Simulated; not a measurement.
Run times of several calculations on SrYSi4N7

Cell: 26 atoms, space group P6_3mc, a = 5.997 Å, b = 5.997 Å, c = 9.659 Å, α = 90.00°, β = 90.00°, γ = 120.00°.

All runs are DFT with the program on 1 thread of Intel Xeon 6975P-C (Granite Rapids) (x86_64; 48 cores open to the job, memory cap 2.5 GiB, no GPU), a shared host.

**Question.** Rank the runs by wall time, shortest first.
A. single point, PBE, 420 eV, 6×6×3 k-points, smearing 0.02 eV
B. relaxation of the ions, PBE, 420 eV, 6×6×3 k-points, smearing 0.02 eV
C. single point at relaxed positions, r2SCAN, 500 eV, 6×6×3 k-points, smearing 0.02 eV

**Answer.** A (35 s, 0.78 GiB), C (65 s, 1.2 GiB), B (2.3 min, 0.84 GiB).
